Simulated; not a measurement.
# ZrB: the cost of one run

Program: an electronic-structure code. Level of theory: DFT r²SCAN, with the methods named in each step. These are calculated values, not measurements.

## Step 1: Starting point

Symmetry: Fm-3m, No. 225, cubic system. Conventional cell: a = 4.650 Å, b = 4.650 Å, c = 4.650 Å, α = 90.00°, β = 90.00°, γ = 90.00°. Zr (site symmetry m-3m) has 6 B at 2.33 Å as nearest neighbours. B (site symmetry m-3m) has 6 Zr at 2.33 Å as nearest neighbours.

Structure file:

```
CELL_PARAMETERS angstrom
0.00000 2.32500 2.32500
2.32500 0.00000 2.32500
2.32500 2.32500 0.00000
ATOMIC_POSITIONS crystal
Zr 0.00000 0.00000 0.00000
B 0.50000 0.50000 0.50000
```

Atoms are numbered in the order of the input: Zr1, B2.

## Step 2: Cell and atoms relaxed, PAW

Contents of input.yaml:

```yaml
crystal:
  lattice:
    - [0.0, 2.325, 2.325]
    - [2.325, 0.0, 2.325]
    - [2.325, 2.325, 0.0]
  atoms:
    - { symbol: Zr, position: [0.0, 0.0, 0.0] }
    - { symbol: B, position: [0.5, 0.5, 0.5] }
kpoints:
  mp_grid: { grid: [15, 15, 15] }
scf:
  occupations: { method: fermi_dirac, width: 0.05 }
hamiltonian:
  xc: r2scan
  pseudopotentials: { kind: paw }
output:
  forces: true
  stress: true
relax:
  f_tol: 0.005
  max_steps: 50
  cell: {}
```

Started as:

```bash
dft run input.yaml --threads 1 --pin off --max-ram 2048MiB --backend cpu --events-out ev --progress --plain --runs-dir out
```

Q: Estimate wall time and peak memory on 1 thread of INTEL XEON PLATINUM 8581C at 2.30GHz (Emerald Rapids), shared host.

About 15 s, with a peak of 0.5 GiB.
